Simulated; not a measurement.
Turning moments in HfCo (Pm-3m)

```xyz
4
Lattice="3.1640 3.1640 0.0000 3.1640 0.0000 3.1640 3.1640 0.0000 -3.1640" Properties=species:S:1:pos:R:3 pbc="T T T"
Hf    4.7460    1.5820   -1.5820
Hf    4.7460    1.5820    1.5820
Co    0.0000    0.0000    0.0000
Co    3.1640    0.0000    0.0000
```

The geometry is a structure as deposited in COD, repeated to hold the magnetic orders, held fixed and not relaxed.

Functional, mesh and filling: PBE, 8×8×8 k mesh, Fermi–Dirac smearing of 0.05 eV. PAW means the program on its default frozen-core files. Site moments are integrated in spheres about the atoms. Start moments (μB): Co3 1, Co4 1.

The runs use spinors without spin–orbit coupling. In the held states a penalty keeps the direction of every atom that starts with a moment, the untilted ones along z, with sizes free, and the energy is taken at the target. Energies count from the run that starts parallel.

| state | ΔF PAW (meV/atom) | largest moment, PAW (μB) | size of M, PAW (μB/cell) | directions kept |
| --- | --- | --- | --- | --- |
| parallel moments on spinors | 0.0 | 1.00 | 1.70 | yes |
| Co4 tilted by 30° from z and held | +1.5 | 0.96 | 1.58 | yes |
| Co4 tilted by 60° from z and held | +5.2 | 0.90 | 1.33 | yes |
| Co4 tilted by 90° from z and held | +9.4 | 0.82 | 1.01 | yes |
| Co4 tilted by 120° from z and held | +12.2 | 0.75 | 0.66 | yes |
| Co4 tilted by 150° from z and held | +13.2 | 0.70 | 0.31 | yes |
| start Co3↑ Co4↓ on spinors | +13.3 | 0.69 | 0.00 | yes |

Task: Fit ΔF(θ) = A(1 − cos θ) + B sin²θ to the PAW points, the reversed state at 180° included. How well does a Heisenberg model do?

Result: A = +6.7 and B = +2.7 meV/atom, with a worst miss of 0.2 meV/atom. B isn't small beside A, so the turn needs more than bilinear exchange between fixed moments (biquadratic terms or changing moment sizes).

For the state «Co4 tilted by 150° from z and held», by PAW: Site moments (μB): Hf1 (-0.01, 0.00, 0.00); Hf2 (-0.01, 0.00, 0.00); Co3 (0.00, 0.00, 0.70); Co4 (0.35, 0.00, -0.61). Cell moment 0.31 μB.

The runs typed with the search for lower states off end where their start leads. Spin–orbit coupling is left out although heavy atoms are present. The magnetic state is the one that this cell and start allow. It needn't be the compound's measured order, which may need a larger cell or be absent.

Cost: 7 timed runs behind this (inputs of 4 atoms) took 82 s to 2.2 min of wall time each (median 2 min), on 2 threads of Arm Neoverse N1. Launch command: `dft run input.yaml --threads 2 --pin off --max-ram 6144MiB --backend cpu --events-out ev --progress --plain --runs-dir out`. The hosts were shared, and the program was a development build.
